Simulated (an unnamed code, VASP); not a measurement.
Given: the input of a run of the unnamed code on GaAgS2.

Contents of input.yaml:

```yaml
crystal:
  lattice:
    - [4.1462010627, -4.1468730436, 0.0]
    - [4.1462010627, 4.1468730436, 0.0]
    - [-4.1388387188, 0.0, 5.2991636565]
  atoms:
    - { symbol: Ag, position: [0.11816597, 0.87225144, 0.50603869] }
    - { symbol: Ag, position: [0.87225144, 0.11816597, 0.00603869] }
    - { symbol: Ga, position: [0.61873431, 0.36927671, 0.50626665] }
    - { symbol: Ga, position: [0.36927671, 0.61873431, 0.00626665] }
    - { symbol: S, position: [0.70397997, 0.99457452, 0.25485519] }
    - { symbol: S, position: [0.49608025, 0.28293683, 0.75783846] }
    - { symbol: S, position: [0.99457452, 0.70397997, 0.75485519] }
    - { symbol: S, position: [0.28293683, 0.49608025, 0.25783846] }
hamiltonian:
  xc: pbe
  pseudopotentials: { kind: paw }
kpoints:
  mp_grid: { grid: [5, 5, 5] }
scf:
  occupations: { method: fermi_dirac, width: 0.05 }
output:
  forces: true
  stress: true
  eigenvalues: true
```

Potentials or basis: unnamed-code PAW.

Launch:

```console
$ dft run input.yaml --threads 4 --pin off --max-ram 10240MiB --backend cpu --events-out ev --progress --plain --runs-dir out
```

**Question.** Translate it to VASP 6.6.1. Potentials there: VASP PAW PBE potentials, release 64 (Ag, Ga_d, S).

**Answer.** As run (the cutoff follows the program's own potentials):

File INCAR:

```
SYSTEM = GaAgS2
PREC = Accurate
ENCUT = 520
EDIFF = 1E-7
ISMEAR = -1
SIGMA = 0.05
LREAL = .FALSE.
LASPH = .TRUE.
NELM = 60
ALGO = Normal
ISIF = 2
LWAVE = .FALSE.
LCHARG = .FALSE.
GGA = PE
NBANDS = 46
```

Contents of KPOINTS:

```
Automatic mesh
0
G
  5 5 5
  0 0 0
```

Contents of POSCAR:

```
GaAgS2
1.0
    4.1462010627     -4.1468730436      0.0000000000
    4.1462010627      4.1468730436      0.0000000000
   -4.1388387188      0.0000000000      5.2991636565
Ag Ga S
2 2 4
Direct
    0.1181659700      0.8722514400      0.5060386900
    0.8722514400      0.1181659700      0.0060386900
    0.6187343100      0.3692767100      0.5062666500
    0.3692767100      0.6187343100      0.0062666500
    0.7039799700      0.9945745200      0.2548551900
    0.4960802500      0.2829368300      0.7578384600
    0.9945745200      0.7039799700      0.7548551900
    0.2829368300      0.4960802500      0.2578384600
```

Potentials or basis: VASP PAW PBE potentials, release 64 (Ag, Ga_d, S).

Run with:

```sh
$ cat potpaw_PBE.64/Ag/POTCAR potpaw_PBE.64/Ga_d/POTCAR potpaw_PBE.64/S/POTCAR > POTCAR
$ mpirun -np 1 vasp_std > vasp.out
```

Both were run:

|  | VASP | unnamed code | unnamed code less VASP |
| --- | --- | --- | --- |
| gap on the k mesh at the Fermi level (eV) | 0.87 | 0.86 | -0.010 |
| least direct gap on the mesh (eV) | 0.87 | 0.86 | -0.010 |
| pressure (GPa) | -1.7 | -1.6 | +0.05 |
| largest component of the traceless stress (GPa) | 0.32 | 0.33 | +0.003 |
| rms of the force components (eV/Å) | 0.015 | 0.014 | -0.0004 |

Atom by atom the forces differ by 0.000 eV/Å (rms over components). The two sets of potentials don't hold the same shells in valence.

Caveats: odd divisions of the mesh miss points on the zone boundary, where band edges often lie, so the gap on the mesh can be too wide (unnamed code).

Cost of the runs:

|  | unnamed code | VASP |
| --- | --- | --- |
| wall time | 12 s | not given |
| run on | 4 threads | 1 core |
| processor | AMD EPYC 7R43 (Zen 3) | Intel Xeon Platinum 8488C (Sapphire Rapids) |
| launch command | `dft run input.yaml --threads 4 --pin off --max-ram 10240MiB --backend cpu --events-out ev --progress --plain --runs-dir out` | `mpirun -np 1 vasp_std > vasp.out` |

Each run was timed once on a host shared with other jobs, which can slow it. A time includes anything else that the run computed. The unnamed code was a development build.
